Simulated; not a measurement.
HgSe (P3_221) from a database structure at its r2SCAN+rVV10 geometry, run in a PAW code at 4 levels of theory. Calculated for a static, non-magnetic cell.

The LDA input:
```yaml
crystal:
  lattice:
    - [3.7237612981, -2.1499193868, 0.0013341356]
    - [3.7237612981, 2.1499193868, 0.0013341356]
    - [-0.0035574896, 0.0, 9.8056430146]
  atoms:
    - { symbol: Hg, position: [0.301648416, 0.698351584, 0.0] }
    - { symbol: Hg, position: [-0.0001703493, 0.3019862757, 0.6666671762] }
    - { symbol: Hg, position: [0.6980137243, 1.0001703493, 0.3333328238] }
    - { symbol: Se, position: [0.4864270121, 0.5135729879, 0.5] }
    - { symbol: Se, position: [0.9998316435, 0.4867659365, 0.166666479] }
    - { symbol: Se, position: [0.5132340635, 0.0001683565, 0.833333521] }
kpoints:
  mp_grid: { grid: [12, 12, 4] }
  band_path:
    path:
      - [0.0, 0.0, 0.0]
      - [0.4999995935, 0.4999990515, -5.9563e-06]
      - [0.3333330623, 0.6666661247, -5.9563e-06]
      - [0.0, 0.0, 0.5]
      - [0.4999995935, 0.4999990515, 0.4999940437]
      - [0.3333330623, 0.6666661247, 0.4999940437]
      - [-0.052083, -0.052083, 0.395833]
    npoints: 1
hamiltonian:
  xc: lda
scf:
  occupations: { method: fixed }
  n_extra_bands: 5
output:
  forces: true
  stress: true
  eigenvalues: true
```

Main results, then, where recorded, the levels near the gap in eV from the Fermi energy (columns number the bands from 0), one row a point of the path (Γ, M, K, A, L, H, (-0.052, -0.052, 0.396)):
```
Crystal: 6 atoms, lattice volume = 157.004 Å³
Symmetry: 6 space group operations
Space group: P3221 (ITA 154)
```
```
Basis set: ecut = 420 eV, 3063 PW (Γ)
k-points: 69 of 576 (time reversal used)
SCF converged after 7 iterations
Free energy (F): -56718.010044 eV
Fermi energy:    9.362448 eV
--- Forces (eV/Å), atoms counted from 1 ---
  atom   1  Hg      0.00000    -0.04174      0.00000
  atom   2  Hg      0.03614      0.02087      0.00001
  atom   3  Hg    -0.03614      0.02087    -0.00001
  atom   4  Se      0.00000    -0.10744      0.00000
  atom   5  Se      0.09305      0.05372      0.00003
  atom   6  Se    -0.09305      0.05372    -0.00003
--- Stress (GPa, compression-positive) ---
       -2.449234       0.000000       0.000149
        0.000000      -2.449234       0.000000
        0.000149       0.000000      -2.862837
  P = ⅓ Tr σ = -2.5871 GPa (-25.871 kbar)
```
```tsv
band_51	band_52	band_53	band_54	band_55	band_56
-0.285	-0.035	-0.035	0.766	2.621	2.621
-1.244	-0.867	-0.709	1.069	2.199	2.401
-1.346	-0.888	-0.888	1.608	2.121	2.121
-0.064	-0.064	-0.003	1.611	1.611	2.453
-1.853	-0.876	-0.715	1.335	2.022	2.689
-2.154	-2.078	-0.692	2.155	2.770	2.770
-0.217	-0.137	0.009	1.383	1.969	2.635
```

LDA gives an indirect gap of 0.76 eV, from k = (-0.052, -0.052, 0.396) to Γ; the least direct gap is 0.80 eV at Γ.

Problem. In the first input these blocks are replaced (the band path and keys that only write files left aside):
```yaml
hamiltonian:
  xc: pbe
scf:
  occupations: { method: fermi_dirac, width: 0.02 }
  n_extra_bands: 10
magnetization:
  noncollinear: true
  spin_orbit: true
```
What comes out?

Solution.
```
Basis set: ecut = 420 eV, 3063 PW (Γ)
k-points: 69 of 576 (time reversal used)
SCF converged after 9 iterations
Free energy (F): -57971.006123 eV
Fermi energy:    10.164777 eV
--- Forces (eV/Å), atoms counted from 1 ---
  atom   1  Hg      0.00000    -0.04031      0.00000
  atom   2  Hg      0.03491      0.02015      0.00001
  atom   3  Hg    -0.03491      0.02015    -0.00001
  atom   4  Se      0.00000      0.08382      0.00000
  atom   5  Se    -0.07259    -0.04191    -0.00003
  atom   6  Se      0.07259    -0.04191      0.00003
--- Stress (GPa, compression-positive) ---
        2.460079       0.000000       0.000035
        0.000000       2.460079       0.000000
        0.000035       0.000000       2.362410
  P = ⅓ Tr σ = 2.4275 GPa (24.275 kbar)
```
```tsv
band_102	band_103	band_104	band_105	band_106	band_107	band_108	band_109	band_110	band_111	band_112	band_113
-0.746	-0.746	-0.550	-0.550	-0.436	-0.436	0.393	0.393	2.249	2.249	2.257	2.257
-1.715	-1.715	-1.320	-1.320	-1.170	-1.170	0.703	0.703	1.828	1.828	2.011	2.011
-1.832	-1.832	-1.401	-1.401	-1.296	-1.289	1.260	1.260	1.613	1.738	1.833	1.833
-0.600	-0.600	-0.464	-0.464	-0.449	-0.449	1.254	1.254	1.274	1.274	2.068	2.068
-2.315	-2.315	-1.326	-1.326	-1.153	-1.153	0.974	0.974	1.630	1.630	2.275	2.275
-2.577	-2.577	-2.526	-2.526	-1.126	-1.126	1.769	1.769	2.381	2.381	2.390	2.424
-0.726	-0.683	-0.588	-0.557	-0.456	-0.427	1.024	1.046	1.610	1.632	2.237	2.249
```
With PBE+SOC the valence top lies at Γ–A (0.50 of the way from Γ) and the conduction bottom at Γ, 0.82 eV higher; the smallest vertical gap, at Γ, is 0.83 eV. Least and direct gap differ so little that the kind isn't settled. The mean pressure at these positions is +2.43 GPa, compression counted positive.

Problem. Another run on the same cell gave
```
Basis set: ecut = 500 eV, 4025 PW (Γ)
k-points: 69 of 576 (time reversal used)
SCF converged after 7 iterations
Free energy (F): -57919.374036 eV
Fermi energy:    9.396293 eV
--- Forces (eV/Å), atoms counted from 1 ---
  atom   1  Hg      0.00000    -0.00421      0.00000
  atom   2  Hg      0.00365      0.00210      0.00000
  atom   3  Hg    -0.00365      0.00210     0.00000
  atom   4  Se      0.00000    -0.02362      0.00000
  atom   5  Se      0.02045      0.01181      0.00001
  atom   6  Se    -0.02045      0.01181    -0.00001
--- Stress (GPa, compression-positive) ---
        1.167255       0.000000       0.000020
        0.000000       1.167255       0.000000
        0.000020       0.000000       1.110466
  P = ⅓ Tr σ = 1.1483 GPa (11.483 kbar)
```
```tsv
band_51	band_52	band_53	band_54	band_55	band_56
-0.310	-0.040	-0.040	1.077	3.179	3.179
-1.248	-0.858	-0.706	1.479	2.701	2.827
-1.361	-0.870	-0.870	2.098	2.552	2.552
-0.073	-0.073	-0.008	2.050	2.050	3.082
-1.842	-0.839	-0.691	1.741	2.367	3.257
-2.126	-2.078	-0.619	2.511	3.184	3.184
-0.216	-0.145	0.007	1.801	2.429	3.247
```
Which level of theory and mesh gave it?

Solution. It is r2SCAN, on 12×12×4; the blocks that differ from the first input, but for the band path:
```yaml
hamiltonian:
  xc: r2scan
```
r2SCAN gives an indirect gap of 1.07 eV, from k = (-0.052, -0.052, 0.396) to Γ; the least direct gap is 1.12 eV at Γ. With the atoms held, the mean pressure is +1.15 GPa (compression positive).

r2SCANh. Against the first input these blocks differ (the band path and keys that only write files left aside):
```yaml
kpoints:
  mp_grid: { grid: [6, 6, 2] }
hamiltonian:
  xc: r2scanh
```

```
Basis set: ecut = 500 eV, 4025 PW (Γ)
k-points: 14 of 72 (time reversal used)
Exchange kernel: α = 0.1000, full range, Wigner–Seitz truncation, v(0) = 17275.7568 eV·Å³, q-mesh 6×6×2
hybrid outer 1: dexx = +2.327e-3 eV, tail = 4.09e-6 eV
hybrid outer 2: dexx = +2.117e-8 eV, tail = 5.45e-9 eV, Δε = 2.02e-4 eV, ΔF = 7.12e-4 eV/Å
hybrid SCF converged: 2 outer / 10 inner (+4 warm-up)
Free energy (F): -57915.250947 eV
Fermi energy:    9.080698 eV
--- Forces (eV/Å), atoms counted from 1 ---
  atom   1  Hg      0.00000    -0.00003      0.00000
  atom   2  Hg      0.00003      0.00002      0.00000
  atom   3  Hg    -0.00003      0.00002     0.00000
  atom   4  Se      0.00000    -0.13280      0.00000
  atom   5  Se      0.11501      0.06640      0.00004
  atom   6  Se    -0.11501      0.06640    -0.00004
--- Stress (GPa, compression-positive) ---
        0.793846       0.000000       0.000068
        0.000000       0.793846       0.000000
        0.000068       0.000000       0.605659
  P = ⅓ Tr σ = 0.7311 GPa (7.311 kbar)
```
```tsv
band_51	band_52	band_53	band_54	band_55	band_56
-0.323	-0.041	-0.041	1.534	3.736	3.736
-1.285	-0.886	-0.726	2.002	3.265	3.411
-1.405	-0.881	-0.881	2.658	3.130	3.130
-0.075	-0.075	0.000	2.596	2.596	3.588
-1.866	-0.856	-0.697	2.272	2.929	3.774
-2.208	-2.127	-0.614	3.077	3.805	3.805
-0.221	-0.150	0.015	2.328	2.998	3.758
```

The r2SCANh gap is indirect, 1.52 eV (k = (-0.052, -0.052, 0.396) to Γ), below the direct gap of 1.57 eV at Γ. With the atoms held, the mean pressure is +0.7 GPa (compression positive). (The program warns that its thresholds are loose for a hybrid's stress.)

Small level splittings and stresses of the hybrids carry the error of their coarser meshes.

Totals of different functionals, or with and without spin-orbit coupling, can't be compared.

Only the levels marked +SOC include spin-orbit coupling.

The meshes of the hybrids are coarse, so their gaps aren't converged to the digits shown.

Run times: 7 timed runs behind this (inputs of 6 atoms) took 25 s to 2.2 min of wall time each (median 44 s), on 2 threads of AMD EPYC 7R13 (Zen 3), plus one NVIDIA H100 GPU for 2 of the runs. Of these: LDA single point, 25 s on 2 threads; PBE band structure, 39 s on 2 threads; r2SCAN single point, 44 s on 2 threads; r2SCANh single point, 1.8 min on one NVIDIA H100 GPU, with 2 threads; r2SCAN+rVV10 relaxation, 2.2 min on 2 threads. Launch command of the longest: `dft run input.yaml --threads 2 --pin off --max-ram 29491MiB --backend cpu --events-out ev --progress --plain --runs-dir out`. The times give a sense of scale, and aren't a controlled comparison. The hosts were shared, and the program was a development build.
